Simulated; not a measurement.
# TiH$_{2}$: course of a relaxation

Level of theory: DFT PBEsol, scalar-relativistic, plane waves, PAW. (420 eV cutoff, 12×12×8 k-mesh, Gaussian smearing of 0.10 eV, no spin polarisation)

What was changed: uniaxial strain along a, with b, c and atoms relaxed: +1.0 %.

Input:

```yaml
crystal:
  lattice:
    - [2.2098748666, 2.2098748666, 0.0]
    - [-2.1825249301, 2.1825249301, 0.0]
    - [0.0, 0.0, 4.3650498603]
  atoms:
    - { symbol: Ti, position: [0.0, 0.0, 0.0] }
    - { symbol: Ti, position: [0.5, 0.5, 0.5] }
    - { symbol: H, position: [0.0, 0.5, 0.75] }
    - { symbol: H, position: [0.5, 0.0, 0.75] }
    - { symbol: H, position: [0.5, 0.0, 0.25] }
    - { symbol: H, position: [0.0, 0.5, 0.25] }
basis:
  ecutwfc: 420
kpoints:
  mp_grid: { grid: [12, 12, 8] }
hamiltonian:
  xc: pbesol
scf:
  occupations: { method: gaussian, width: 0.1 }
output:
  forces: true
  stress: true
  eigenvalues: true
relax:
  adjacent_minimum: "off"
  f_tol: 0.008
  max_steps: 40
  cell: { stress_tol: 0.05, fix: [a, angles] }
```

F is the free energy. Steps run on the plane waves of an earlier cell, but the last one, and at times one on the way, on a freshly chosen basis, so a repeated geometry can differ a little in energy. The held parts of the cell keep their stress, so P needn't end at zero.

Steps:

| step | F − F(1) (eV) | largest force component (eV/Å) | V (Å³/atom) | P (GPa) |
| --- | --- | --- | --- | --- |
| 1 | 0.0000 | 0.051 | 7.018 | -0.74 |
| 2 | -0.0017 | 0.013 | 6.966 | 0.36 |
| 3 | -0.0018 | 0.001 | 6.977 | 0.12 |
| 4 | -0.0019 | 0.004 | 6.983 | -0.01 |
| 5 | -0.0022 | 0.007 | 6.986 | -0.07 |
| 6 | -0.0039 | 0.013 | 6.986 | -0.11 |
| 7 | -0.0045 | 0.012 | 6.990 | -0.21 |
| 8 | -0.0048 | 0.002 | 6.979 | -0.07 |
| 9 | -0.0051 | 0.001 | 6.978 | -0.02 |
| 10 | -0.0050 | 0.001 | 6.978 | -0.02 |

Relaxed structure:

```cif
data_structure
_symmetry_space_group_name_H-M 'P 1'
_symmetry_Int_Tables_number 1
_cell_length_a 3.1252
_cell_length_b 3.0007
_cell_length_c 4.4647
_cell_angle_alpha 90.000
_cell_angle_beta 90.000
_cell_angle_gamma 90.000
_cell_volume 41.87
loop_
_atom_site_label
_atom_site_type_symbol
_atom_site_fract_x
_atom_site_fract_y
_atom_site_fract_z
_atom_site_occupancy
Ti1 Ti 0.00000 0.00000 0.00000 1
Ti2 Ti 0.50000 0.50000 0.50000 1
H1 H 0.00000 0.50000 0.74370 1
H2 H 0.50000 0.00000 0.75630 1
H3 H 0.50000 0.00000 0.24370 1
H4 H 0.00000 0.50000 0.25630 1
```

Symmetry: Immm, No. 71, orthorhombic system. The conventional cell has a = 3.001 Å, b = 3.125 Å, c = 4.465 Å, α = 90.00°, β = 90.00°, γ = 90.00°. Around Ti (site symmetry mmm) lie 8 H at 1.89 to 1.90 Å. H (site symmetry mm2) is surrounded by 4 Ti at 1.89 to 1.90 Å and 5 H at 2.17 to 2.18 Å.

The run converged. The run took of the order of 90 core-seconds.